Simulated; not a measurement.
# Ga: the effect of functional

Crystal: Ga.

```
CELL_PARAMETERS angstrom
1.38300 -4.02650 0.00000
1.38300 4.02650 0.00000
-0.11745 0.00000 3.32993
ATOMIC_POSITIONS crystal
Ga 0.13100 0.86900 0.75000
Ga 0.86900 0.13100 0.25000
```

This isn't the form of Ga at room conditions, which is orthorhombic.

Alike in all runs:

```yaml
Program: an electronic-structure code
Task: band structure
Potentials_or_basis: all-electron LAPW, scalar-relativistic
Cutoff: 256 eV (chosen from the basis error)
Basis_error_allowed: 0.001 eV/atom
k_mesh: 10 × 10 × 8
Occupations: fermi-dirac, width 0.05 eV
Spin: no spin polarisation
```

```tsv
functional	pressure (GPa)	largest force (eV/Å)
PBEsol	-1.9	0.20
LDA	?	?
r2SCAN	-1.4	0.22
```

Q: What does the run with functional LDA give?

A: Pressure -3.9 GPa; largest force 0.18 eV/Å.

Cost: 3 timed runs behind this (inputs of 2 atoms) took 47 to 56 s of wall time each, on one thread of Arm Neoverse V2. The hosts were shared, so the times are rough. The program was a development build.
